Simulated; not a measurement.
# Nb2AlC (P6_3/mmc): settings compared

Aim: see how the results for Nb2AlC move with the level of theory and the settings. Levels: PBEsol, LDA, r2SCAN. Tasks: relaxation of cell and atoms.

All numbers are computed with an electronic-structure code; they aren't measurements. Logs are shortened: lines on timing, memory, paths and dates and some standing lists are left out, and cuts for length are marked.

## (1) Starting point

It takes space group P6_3/mmc (No. 194, hexagonal). Conventional cell: a = 3.123 Å, b = 3.123 Å, c = 13.938 Å, α = 90.00°, β = 90.00°, γ = 120.00°. Nb (site symmetry 3m) is surrounded by 3 C at 2.19 Å. Al (site symmetry -6m2) is surrounded by 6 Nb at 2.87 Å and 6 Al at 3.12 Å. C (site symmetry -3m) is surrounded by 6 Nb at 2.19 Å.

The cell is a database's computed one.

## (2) Relaxation of cell and atoms, PBEsol

The input, input.yaml:

```yaml
crystal:
  lattice:
    - [3.1225695162, 0.0, 0.0]
    - [-1.5612847581, 2.7042245261, 0.0]
    - [0.0, 0.0, 13.93806553]
  atoms:
    - { symbol: Nb, position: [0.3333333333, 0.6666666667, 0.4102514] }
    - { symbol: Nb, position: [0.6666666667, 0.3333333333, 0.9102514] }
    - { symbol: Nb, position: [0.6666666667, 0.3333333333, 0.5897486] }
    - { symbol: Nb, position: [0.3333333333, 0.6666666667, 0.0897486] }
    - { symbol: Al, position: [0.6666666667, 0.3333333333, 0.25] }
    - { symbol: Al, position: [0.3333333333, 0.6666666667, 0.75] }
    - { symbol: C, position: [0.0, 0.0, 0.5] }
    - { symbol: C, position: [0.0, 0.0, 0.0] }
hamiltonian:
  xc: pbesol
  pseudopotentials: { kind: paw }
kpoints:
  mp_grid: { grid: [10, 10, 2] }
scf:
  occupations: { method: fermi_dirac, width: 0.05 }
output:
  forces: true
  stress: true
  eigenvalues: true
  write_density: true
  write_potential: true
  elf: true
  volumetric_format: npy
relax:
  f_tol: 0.01
  max_steps: 40
  cell: { stress_tol: 0.05 }
```

Potentials or basis: built-in PAW.

The run is started by

```
> dft run input.yaml --threads 4 --pin off --max-ram 11264MiB --backend cpu --events-out ev --progress --plain --runs-dir out
```

What it wrote:

```text
Warning: RAYON_NUM_THREADS=4 ignored (pool sized by the plan → 4); use --threads N
Engine: dft, x86_64-unknown-linux-gnu
Pseudopotentials: kind: paw
Pseudopotential: Nb, paw, valence charge 13, recommended cutoff 420 eV (normal), Nb.paw
Pseudopotential: Al, paw, valence charge 3, recommended cutoff 420 eV (normal), Al.paw
Pseudopotential: C, paw, valence charge 4, recommended cutoff 420 eV (normal), C.paw
Functional definition: PBEsol
  exchange = pbesol_x
  correlation = pbesol_c
Crystal: 8 atoms, lattice volume = 117.695 Å³
Basis set: ecut = 420 eV, 2279 PW (Γ), exchange–correlation on 48×48×192 points (8 copies of the dense FFT grid, shifted against one another)
Bands: 41, of which v1, the nominal top of the filled ones, is band 33 counted from 1 (32 counted from 0)
Symmetry: 24 space group operations
Space group: P63/mmc (ITA 194), of the structure as read, at distance tolerance 4.9e-5 Å
k-points: 28 of 200
Non-local potential: Nb, projectors of the file, l = 0: 3, l = 1: 2, l = 2: 2, l = 3: 1
Non-local potential: Al, projectors of the file, l = 0: 2, l = 1: 2, l = 2: 1
Non-local potential: C, projectors of the file, l = 0: 2, l = 1: 2, l = 2: 1
PAW form: soft (Blöchl's): semilocal exchange-correlation on the pseudo side does not see the compensation charge
PAW frozen core: Nb, regenerated for the run's functional, and the local potential with it (the file was generated under x = pbe(κ = 0.804, μ = 0.2195149727645171), c = pbe(β = 0.06672455060314922))
PAW frozen core: Al, regenerated for the run's functional, and the local potential with it (the file was generated under x = pbe(κ = 0.804, μ = 0.2195149727645171), c = pbe(β = 0.06672455060314922))
PAW frozen core: C, regenerated for the run's functional, and the local potential with it (the file was generated under x = pbe(κ = 0.804, μ = 0.2195149727645171), c = pbe(β = 0.06672455060314922))
PAW one-centre angular grid: Nb, 590 points (default); XC on 64 Gauss nodes
PAW one-centre angular grid: Al, 110 points (default); XC on 64 Gauss nodes
PAW one-centre angular grid: C, 110 points (default); XC on 64 Gauss nodes
Initial density: superposition of atomic densities (neutral atoms: chi_scale 0, normalization atom), corrected by the library's trained network
Initial wavefunctions: pseudopotential atomic-orbital guess
Functional: x = pbesol(κ = 0.804, μ = 0.12345679012345678), c = pbesol(β = 0.046)
SCF iter   1: F=—  HF=-19528.887790 eV  |F-HF|=—  |Δ(HF+E_count)|=         —  Δρ=4.62e-3  dr2=2.46e-2  ethr=1.77e-3  ⟨swp⟩=6.2  Hψ=4796  notcnv=0  defer=3
preconditioner: auto → Kerker (q_TF=auto, 2.478 Å⁻¹)  [metal: Δε(μ)=0.120 eV  Ē_g=5.981 eV  σ=0.050 eV  W_gap=0.46  n_scr=28 (ndim 8)  ℏωp=20.0 eV  f_vac=0.000  D(μ)=1.95/eV (n_scr^D=6)]
SCF iter   2: F=—  HF=-19528.883284 eV  |F-HF|=—  |Δ(HF+E_count)|=   4.51e-3  Δρ=2.42e-3  dr2=8.02e-3  ethr=3.72e-5  ⟨swp⟩=1.7  Hψ=1536  notcnv=0  defer=9
SCF iter   3: F=—  HF=-19528.881394 eV  |F-HF|=—  |Δ(HF+E_count)|=   1.89e-3  Δρ=4.57e-4  dr2=8.68e-4  ethr=1.22e-5  ⟨swp⟩=2.0  Hψ=1503  notcnv=0  defer=9
SCF iter   4: F=—  HF=-19528.881206 eV  |F-HF|=—  |Δ(HF+E_count)|=   1.88e-4  Δρ=1.10e-4  dr2=4.04e-5  ethr=1.32e-6  ⟨swp⟩=2.0  Hψ=1461  notcnv=0  defer=9
SCF iter   5: F=—  HF=-19528.881134 eV  |F-HF|=—  |Δ(HF+E_count)|=   7.19e-5  Δρ=2.09e-5  dr2=6.41e-7  ethr=6.12e-8  ⟨swp⟩=2.0  Hψ=1550  notcnv=0  defer=9
SCF iter   6: F=-19528.881134 eV  HF=-19528.881134 eV  |F-HF|=5.79e-9  |Δ(HF+E_count)|=   8.63e-8  Δρ=3.81e-6  dr2=1.67e-8  ethr=1.52e-10  ⟨swp⟩=11.6  Hψ=7543  notcnv=0
SCF 1 converged in 6 iterations: F = -19528.881134 eV  dr2 = 1.67e-8
relax step   1: F+E_penalty+E_count = -19528.88113357 eV  Δ(F+E_penalty+E_count) = +0.000e0 eV  max|allowed force component| = 7.318e-1 eV/Å  Δτ_max = 0.0000 Å  P = -6.091 GPa  Ω = 117.695 Å³  (6 SCF iters, dr2 threshold 1.00e-7 eV, accepted)
Crystal: 8 atoms, lattice volume = 112.591 Å³
Basis set: ecut = 420 eV, 2193 PW (Γ), exchange–correlation on 48×48×192 points (8 copies of the dense FFT grid, shifted against one another)
Initial density: handed on by an earlier stage of this run
Initial wavefunctions: those handed on with the density
iter 1 solved again at ethr=2.60e-4 eV; its pass at ethr=3.10e-3 eV (dr2=1.71e-1 eV) is discarded
SCF iter   1: F=—  HF=-19528.965905 eV  |F-HF|=—  |Δ(HF+E_count)|=         —  Δρ=9.36e-3  dr2=1.77e-1  ethr=2.60e-4  ⟨swp⟩=1.4  Hψ=5503  notcnv=0
preconditioner: auto → Resta (q_TF=auto, 2.496 Å⁻¹)  ε∞=11.5  [insulator: Δε(μ)=0.134 eV  Ē_g=6.292 eV  σ=0.050 eV  W_gap=0.53  n_scr=28 (ndim 8)  ℏωp=20.4 eV  f_vac=0.000  D(μ)=1.75/eV (n_scr^D=6)  ε∞_Penn≈11.5]
SCF iter   2: F=—  HF=-19528.935626 eV  |F-HF|=—  |Δ(HF+E_count)|=   3.03e-2  Δρ=3.44e-3  dr2=2.56e-2  ethr=2.60e-4  ⟨swp⟩=2.0  Hψ=1805  notcnv=0
SCF iter   3: F=—  HF=-19528.930870 eV  |F-HF|=—  |Δ(HF+E_count)|=   4.76e-3  Δρ=6.37e-4  dr2=3.73e-4  ethr=3.88e-5  ⟨swp⟩=2.0  Hψ=1621  notcnv=0
[... 3 lines left out ...]
[... 43 lines left out ...]
preconditioner: auto → Kerker (q_TF=auto, 2.488 Å⁻¹)  [metal: Δε(μ)=0.126 eV  Ē_g=6.141 eV  σ=0.050 eV  W_gap=0.49  n_scr=28 (ndim 8)  ℏωp=20.2 eV  f_vac=0.000  D(μ)=1.79/eV (n_scr^D=6)]
[... 1 line left out ...]
SCF iter   3: F=—  HF=-19528.963943 eV  |F-HF|=—  |Δ(HF+E_count)|=   1.41e-7  Δρ=3.20e-6  dr2=2.28e-9  ethr=2.18e-10  ⟨swp⟩=2.0  Hψ=1418  notcnv=0
iter 4 did not close the SCF: its close was put off for the readings that it lacked (scf_convergence_deferred on its scf_iter line)
SCF iter   4: F=-19528.963943 eV  HF=-19528.963943 eV  |F-HF|=1.82e-11  |Δ(HF+E_count)|=   1.28e-9  Δρ=1.44e-7  dr2=2.06e-11  ethr=3.46e-12  ⟨swp⟩=2.0  Hψ=1594  notcnv=0
iter 5 did not close the SCF: its close was put off for the readings that it lacked (scf_convergence_deferred on its scf_iter line)
SCF iter   5: F=-19528.963943 eV  HF=-19528.963943 eV  |F-HF|=3.64e-12  |Δ(HF+E_count)|=  3.64e-12  Δρ=3.78e-8  dr2=1.54e-12  ethr=1.00e-12  ⟨swp⟩=1.0  Hψ=1148  notcnv=0
iter 6 did not close the SCF: its close was put off for the readings that it lacked (scf_convergence_deferred on its scf_iter line)
SCF iter   6: F=-19528.963943 eV  HF=-19528.963943 eV  |F-HF|=0.00e0  |Δ(HF+E_count)|=  7.28e-12  Δρ=9.86e-9  dr2=1.33e-13  ethr=1.00e-12  ⟨swp⟩=1.0  Hψ=1148  notcnv=0
iter 7 did not close the SCF: its close was put off for the readings that it lacked (scf_convergence_deferred on its scf_iter line)
SCF iter   7: F=-19528.963943 eV  HF=-19528.963943 eV  |F-HF|=3.64e-12  |Δ(HF+E_count)|=  7.28e-12  Δρ=4.24e-9  dr2=2.56e-14  ethr=1.00e-12  ⟨swp⟩=1.0  Hψ=1148  notcnv=0
SCF iter   8: F=-19528.963943 eV  HF=-19528.963943 eV  |F-HF|=1.09e-11  |Δ(HF+E_count)|=  3.64e-12  Δρ=1.51e-9  dr2=3.29e-15  ethr=1.00e-12  ⟨swp⟩=2.1  Hψ=3134  notcnv=0
SCF 6 converged in 8 iterations: F = -19528.963943 eV  dr2 = 3.29e-15
relax step   6: F+E_penalty+E_count = -19528.96394269 eV  Δ(F+E_penalty+E_count) = +1.757e-3 eV  max|allowed force component| = 1.461e-3 eV/Å  Δτ_max = 0.0000 Å  P = -0.026 GPa  Ω = 114.856 Å³  stress off target by 2.60e-2 GPa  SCF on the basis re-selected at this cell (its energy is not comparable with the rows above)  (8 SCF iters)
basis re-selected at this cell: Δ(F+E_penalty+E_count) = +1.757e-3 eV, ΔP = -0.019 GPa vs the last step (what re-selecting the basis moved, of the pressure what is left beyond the Pulay correction that the steps carried, after the strain that the cell walked since its last selection, with what the two solves' SCF thresholds leave and, on support functions, any second-order correction that the steps lacked; it is no measure of the basis error at this ecutwfc). This SCF's stress stands 2.60e-2 GPa from its target on what of the cell is left free (relax.cell.stress_tol is 5.00e-2 GPa) and its largest allowed force component is 1.46e-3 eV/Å (relax.f_tol is 1.00e-2 eV/Å): within both
SCF converged after 8 iterations
Free energy (F): -19528.963943 eV
Harris-Foulkes:  -19528.963943 eV  (|F-HF|=1.09e-11)
Internal energy: -19528.947494 eV  (E = F + TS)
E sigma→0 (E₀):  -19528.955719 eV
Entropy (-TS):   -0.016448 eV (-2.056 meV/atom)
Fermi energy:    14.902402 eV
--- Per-component energies (eV) ---
  E_band       = -347.899422
  E_kinetic    = 1806.921027
  E_local      = -5000.260457  (includes V_loc(G=0)·N_el)
  E_nonlocal   = 555.162578
  E_hartree    = 1887.824639
  E_xc         = -876.304939
  E_vxc        = -1032.498953  (∫ρ·V_xc dr)
  E_paw        = -13169.026898  (= ΣΔE_a)
  E_vpaw       = -452.872922  (= ΣTr[D̂ρ^β])
  E_aug_tail   = 0.000028  (compensation charges beyond the density's cutoff)
  E_ewald      = -4734.098788
  E_core_change = 0.835315  (= ΣΔE_core)
  E_smearing   = -0.016448  (= −TS)
  E_closure    = 0.000000  (closes the sum)
  Σ components = -19528.963943   (vs F -19528.963943, Δ=0.00e0)
--- Forces (eV/Å), atoms counted from 1 ---
  atom   1  Nb    -0.00000000    -0.00000000    -0.00146140
  atom   2  Nb     0.00000000     0.00000000    -0.00146140
  atom   3  Nb     0.00000000     0.00000000     0.00146140
  atom   4  Nb    -0.00000000    -0.00000000     0.00146140
  atom   5  Al     0.00000000     0.00000000    -0.00000000
  atom   6  Al    -0.00000000    -0.00000000     0.00000000
  atom   7  C      0.00000000     0.00000000     0.00000000
  atom   8  C     -0.00000000    -0.00000000     0.00000000
  max |Σ_I F_I| component: 6.01e-17 eV/Å
--- Stress (GPa, compression-positive) ---
       -0.026042       0.000000       0.000000
        0.000000      -0.026042      -0.000000
        0.000000      -0.000000      -0.024908
  P = ⅓ Tr σ = -0.0257 GPa (-0.257 kbar)
--- Band table (eV; the first three rows and the last of 28) ---
  k-point 0: bands = ["-40.0503", "-40.0501", "-39.9578", "-39.9576", "-16.5926", "-16.5854", "-15.9581", "-15.9497", "-15.8120", "-15.8120", "-15.8118", "-15.8118", "-15.7466", "-15.7466", "-15.7464", "-15.7464", "2.9665", "3.0653", "6.6641", "7.2645", "8.3434", "9.0368", "10.9628", "10.9628", "10.9680", "10.9680", "12.2920", "13.0156", "13.4613", "13.9843", "14.5383", "14.5383", "14.5671", "14.5671", "15.9636", "15.9636", "16.0670", "16.0670", "16.9920", "16.9920", "17.1101"]
  k-point 1: bands = ["-40.0502", "-40.0502", "-39.9577", "-39.9577", "-16.5890", "-16.5890", "-15.9539", "-15.9539", "-15.8119", "-15.8119", "-15.8119", "-15.8119", "-15.7465", "-15.7465", "-15.7465", "-15.7465", "3.0146", "3.0146", "6.9156", "6.9156", "8.7339", "8.7339", "10.9654", "10.9654", "10.9654", "10.9654", "12.5813", "12.5813", "13.8014", "13.8014", "14.5526", "14.5526", "14.5526", "14.5526", "16.0130", "16.0130", "16.0130", "16.0130", "17.0529", "17.0529", "17.0529"]
  k-point 2: bands = ["-40.0397", "-40.0395", "-39.9511", "-39.9509", "-16.5734", "-16.5666", "-15.9789", "-15.9719", "-15.8691", "-15.8677", "-15.8364", "-15.8363", "-15.8108", "-15.8103", "-15.7552", "-15.7550", "3.1024", "3.1850", "6.8746", "7.3465", "8.6217", "9.2395", "10.5006", "10.7788", "11.0228", "11.0281", "12.5592", "12.8795", "13.5020", "14.0686", "14.1043", "14.2322", "14.7522", "14.7893", "15.3179", "15.7996", "15.8362", "15.9180", "16.9916", "17.1886", "17.1891"]
  k-point 27: bands = ["-39.9091", "-39.9091", "-39.8972", "-39.8972", "-16.4893", "-16.4893", "-16.4068", "-16.4068", "-16.3428", "-16.3428", "-16.1763", "-16.1763", "-16.0157", "-16.0157", "-15.9711", "-15.9711", "4.0153", "4.0153", "9.6064", "9.6064", "9.7414", "9.7414", "10.9239", "10.9239", "11.4639", "11.4639", "12.3135", "12.3135", "12.8366", "12.8366", "13.4273", "13.4273", "13.9971", "13.9971", "15.9411", "15.9411", "16.8474", "16.8474", "17.4867", "17.4867", "17.7794"]
--- Relaxed structure (5 steps of the walk, 5 accepted, 1 SCFs on fresh bases) ---
  F+E_penalty+E_count = -19528.96394269 eV   max|allowed force component| = 1.461e-3 eV/Å   (the final SCF, on the basis selected at the relaxed cell)
  cell:  # Å, volume = 114.8556 Å³
    - [3.094684252674177, 1.0461513839930119e-32, 8.890849316340506e-19]
    - [-1.5473421263370886, 2.6800751795074973, -4.445424658170259e-19]
    - [3.968566263965583e-18, -3.103974890038626e-33, 13.848061656350449]
  atoms:
    - { symbol: Nb, position: [0.3333333333333333, 0.6666666666666666, 0.4115670764593359] }
    - { symbol: Nb, position: [0.6666666666666665, 0.3333333333333333, 0.911567076459336] }
    - { symbol: Nb, position: [0.6666666666666665, 0.3333333333333333, 0.5884329235406641] }
    - { symbol: Nb, position: [0.3333333333333333, 0.6666666666666666, 0.0884329235406641] }
    - { symbol: Al, position: [0.6666666666666665, 0.3333333333333333, 0.25] }
    - { symbol: Al, position: [0.3333333333333333, 0.6666666666666666, 0.75] }
    - { symbol: C, position: [-1.925929944387236e-34, -3.6314427461724783e-34, 0.5] }
    - { symbol: C, position: [-4.2013959673659337e-35, 4.043179359885598e-35, 6.222970728050547e-20] }
```

It took 30 s on 4 threads of Intel Xeon at 2.50GHz (Skylake/Cascade Lake), shared host; peak memory 0.56 GiB.

Results:

| Quantity | Value |
| --- | --- |
| Free energy | -19528.9639 eV |
| Relaxed volume | 14.36 Å³/atom |
| Relaxed cell | a = 3.095 Å, b = 3.095 Å, c = 13.848 Å, α = 90.00°, β = 90.00°, γ = 120.00° |
| Space group after relaxing (to 0.05 Å) | P6_3/mmc (No. 194) |
| Energy gained by relaxing | 10.4 meV/atom |
| Ionic steps | 6 |
| Pressure after relaxing | 0.0 GPa |
| Band gap on the k mesh | none (metal or under the smearing width) |

Step by step:
| step | energy change (eV) | largest force (eV/Å) | volume (Å³) |
| --- | --- | --- | --- |
| 1 | 0.0000 | 0.7318 | 117.69 |
| 2 | -0.0496 | 0.3741 | 112.59 |
| 3 | -0.0834 | 0.0529 | 115.19 |
| 4 | -0.0839 | 0.0638 | 114.77 |
| 5 | -0.0846 | 0.0013 | 114.86 |
| 6 | -0.0828 | 0.0015 | 114.86 |

Final structure:
```
Nb Al C
1.0
     3.09468    0.00000    0.00000
    -1.54734    2.68008    0.00000
     0.00000    0.00000   13.84806
Nb Al C
4 2 2
Direct
  0.33333 0.66667 0.41157
  0.66667 0.33333 0.91157
  0.66667 0.33333 0.58843
  0.33333 0.66667 0.08843
  0.66667 0.33333 0.25000
  0.33333 0.66667 0.75000
  0.00000 0.00000 0.50000
  0.00000 0.00000 0.00000
```

Caveat: the plane-wave basis is chosen anew once the cell has moved, so the energies of steps on either side of that aren't comparable; the PAW data sets come from PBE, with cores solved anew for the run's functional, which leaves a small shift of forces and pressure.

## (3) Relaxation of cell and atoms, LDA

Changes to input.yaml since step 2:

```diff
@@ -15,3 +15,3 @@
 hamiltonian:
-  xc: pbesol
+  xc: lda
   pseudopotentials: { kind: paw }
@@ -25,6 +25,2 @@
   eigenvalues: true
-  write_density: true
-  write_potential: true
-  elf: true
-  volumetric_format: npy
 relax:
```

Potentials or basis: built-in PAW.

The run is started by

```
> dft run input.yaml --threads 4 --pin off --max-ram 11264MiB --backend cpu --events-out ev --progress --plain --runs-dir out
```

Run time: 46 s. Hardware: 4 threads of AMD EPYC (Zen 3), shared host; peak memory 0.54 GiB.

Results (log left out):

```
Free energy                            : -19286.7736 eV
Relaxed volume                         : 14.10 Å³/atom
Relaxed cell                           : a = 3.079 Å, b = 3.079 Å, c = 13.741 Å, α = 90.00°, β = 90.00°, γ = 120.00°
Space group after relaxing (to 0.05 Å) : P6_3/mmc (No. 194)
Energy gained by relaxing              : 22.2 meV/atom
Ionic steps                            : 8
Pressure after relaxing                : 0.0 GPa
Band gap on the k mesh                 : none (metal or under the smearing width)
```

Step by step:
```tsv
step	energy change (eV)	largest force (eV/Å)	volume (Å³)
1	0.0000	0.8471	117.69
2	-0.0466	0.1879	107.99
3	-0.1775	0.0649	113.28
4	-0.1808	0.0406	112.86
5	-0.1810	0.0014	112.83
6	-0.1777	0.0014	112.83
7	-0.1777	0.0001	112.80
8	-0.1776	0.0001	112.80
```

Final structure:
```
Nb Al C
1.0
     3.07871    0.00000    0.00000
    -1.53935    2.66624    0.00000
     0.00000    0.00000   13.74140
Nb Al C
4 2 2
Direct
  0.33333 0.66667 0.41129
  0.66667 0.33333 0.91129
  0.66667 0.33333 0.58871
  0.33333 0.66667 0.08871
  0.66667 0.33333 0.25000
  0.33333 0.66667 0.75000
  0.00000 0.00000 0.50000
  0.00000 0.00000 0.00000
```

Levels at points of the mesh, in eV from the Fermi level:
| k point | band 29 | band 30 | band 31 | band 32 | band 33 | band 34 | band 35 | band 36 | band 37 | band 38 |
| --- | --- | --- | --- | --- | --- | --- | --- | --- | --- | --- |
| (0.00, 0.00, 0.00) | -1.45 | -0.92 | -0.37 | -0.37 | -0.34 | -0.34 | 1.08 | 1.08 | 1.19 | 1.19 |
| (0.00, 0.00, -0.50) | -1.10 | -1.10 | -0.36 | -0.36 | -0.36 | -0.36 | 1.13 | 1.13 | 1.13 | 1.13 |
| (0.00, -0.50, 0.00) | -3.01 | -2.57 | -1.35 | -1.26 | 1.13 | 1.54 | 1.84 | 1.89 | 2.03 | 2.32 |
| (0.00, -0.50, -0.50) | -2.87 | -2.87 | -1.30 | -1.30 | 1.58 | 1.58 | 1.75 | 1.75 | 2.01 | 2.01 |

Caveat: the plane-wave basis is chosen anew once the cell has moved, so the energies of steps on either side of that aren't comparable; the PAW data sets come from PBE, with cores solved anew for the run's functional, which leaves a small shift of forces and pressure.

## (4) Relaxation of cell and atoms, r2SCAN

Changes to input.yaml since step 3:

```diff
@@ -15,3 +15,3 @@
 hamiltonian:
-  xc: lda
+  xc: r2scan
   pseudopotentials: { kind: paw }
@@ -25,2 +25,6 @@
   eigenvalues: true
+  write_density: true
+  write_potential: true
+  elf: true
+  volumetric_format: npy
 relax:
```

The run is started by

```
> dft run input.yaml --threads 4 --pin off --max-ram 11264MiB --backend cpu --events-out ev --progress --plain --runs-dir out
```

It took 87 s on 4 threads of AMD EPYC (Zen 3), shared host; peak memory 0.82 GiB.

It converged, with:

* Free energy: -19843.4666 eV
* Relaxed volume: 14.59 Å³/atom
* Relaxed cell: a = 3.110 Å, b = 3.110 Å, c = 13.943 Å, α = 90.00°, β = 90.00°, γ = 120.00°
* Space group after relaxing (to 0.05 Å): P6_3/mmc (No. 194)
* Energy gained by relaxing: 2.4 meV/atom
* Ionic steps: 6
* Pressure after relaxing: 0.0 GPa
* Band gap on the k mesh: none (metal or under the smearing width)

The path:
| step | energy change (eV) | largest force (eV/Å) | volume (Å³) |
| --- | --- | --- | --- |
| 1 | 0.0000 | 0.4159 | 117.69 |
| 2 | -0.0125 | 0.2821 | 116.35 |
| 3 | -0.0195 | 0.0259 | 116.67 |
| 4 | -0.0195 | 0.0105 | 116.84 |
| 5 | -0.0196 | 0.0004 | 116.76 |
| 6 | -0.0192 | 0.0004 | 116.76 |

Final structure:
```
CELL_PARAMETERS angstrom
3.10955 0.00000 0.00000
-1.55478 2.69295 0.00000
0.00000 0.00000 13.94288
ATOMIC_POSITIONS crystal
Nb 0.33333 0.66667 0.41122
Nb 0.66667 0.33333 0.91122
Nb 0.66667 0.33333 0.58878
Nb 0.33333 0.66667 0.08878
Al 0.66667 0.33333 0.25000
Al 0.33333 0.66667 0.75000
C 0.00000 0.00000 0.50000
C 0.00000 0.00000 0.00000
```

Levels at points of the mesh, in eV from the Fermi level:
```csv
k point,band 31,band 32,band 33,band 34,band 35,band 36
"(0.00, 0.00, 0.00)",-0.33,-0.33,-0.30,-0.30,1.05,1.05
"(0.00, 0.00, -0.50)",-0.32,-0.32,-0.32,-0.32,1.10,1.10
"(0.00, -0.50, 0.00)",-1.66,-1.54,1.06,1.51,1.74,1.83
"(0.00, -0.50, -0.50)",-1.60,-1.60,1.51,1.51,1.70,1.70
```

Caveat: the plane-wave basis is chosen anew once the cell has moved, so the energies of steps on either side of that aren't comparable; the PAW data sets come from PBE, with cores solved anew for the run's functional, which leaves a small shift of forces and pressure.

## (5) Summary

```csv
level,cutoff (eV),gap on the mesh (eV),pressure (GPa),relaxed volume (Å³/atom)
PBEsol,420,none,0.0,14.36
LDA,420,none,0.0,14.10
r2SCAN,500,none,0.0,14.59
```

Alike in all rows: task relaxation of cell and atoms; potentials or basis built-in PAW; no spin polarisation; cell relaxed; k mesh 10 × 10 × 2; smearing fermi-dirac 0.05 eV.

Caveats: the plane-wave basis is chosen anew once the cell has moved, so the energies of steps on either side of that aren't comparable; the PAW data sets come from PBE, with cores solved anew for the run's functional, which leaves a small shift of forces and pressure.

Total energies depend on the potentials used, so only differences within one code and one set of settings carry meaning.
